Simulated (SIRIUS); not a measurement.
LiO:

```xyz
2
Lattice="2.6716 0.0000 0.0000 0.0000 2.6716 0.0000 0.0000 0.0000 2.1319" Properties=species:S:1:pos:R:3 pbc="T T T"
O     1.3358    1.3358    1.0659
Li    0.0000    0.0000    0.0000
```

The cell comes from a database or a generator and needn't be the stable form of this composition.

| Item | Value |
| --- | --- |
| Program | SIRIUS 7.10.0 |
| Task | single point |
| Functional | PBEsol |
| Potentials or basis | PseudoDojo 0.4.1 PBEsol standard (scalar relativistic) |
| Cutoff | 1152 eV |
| Density cutoff | 4606 eV |
| k mesh | 10 × 10 × 12 |
| Occupations | fermi-dirac, width 0.05 eV |
| Spin | no spin polarisation |

On this cell: pressure -5.8 GPa; largest force under 0.003 eV/Å; band gap on the k mesh none (metal or under the smearing width).

The same run follows on a disturbed copy (atoms moved at random, drawn with an rms of 0.05 Å):

```
O Li
1.0
     2.67161    0.00000    0.00000
     0.00000    2.67161    0.00000
     0.00000    0.00000    2.13188
O Li
1 1
Direct
  0.50258 0.48700 0.49423
  0.01446 0.01639 0.98202
```

What changes?

The energy (extrapolated to zero smearing) moves by +2.7 meV/atom; pressure -5.4 GPa; largest force 0.123 eV/Å; band gap on the k mesh none (metal or under the smearing width).

Forces on the atoms (eV/Å):
```
O    0.047  0.110 -0.026
Li  -0.047 -0.110  0.026
```

Stress tensor (GPa, compression positive):
```
-3.57  0.30 -0.06
 0.30 -3.74 -0.14
-0.06 -0.14 -9.00
```

Caveats: an odd number of electrons without spin polarisation forces a metal; a magnetic or distorted state may lie lower.

Time and hardware: of two timed runs behind this (PBEsol single point; inputs of 2 atoms), the shorter took 24 s of wall time and the longer 89 s, on one thread of Arm Neoverse V2. The hosts were shared with other jobs, which can slow a run.
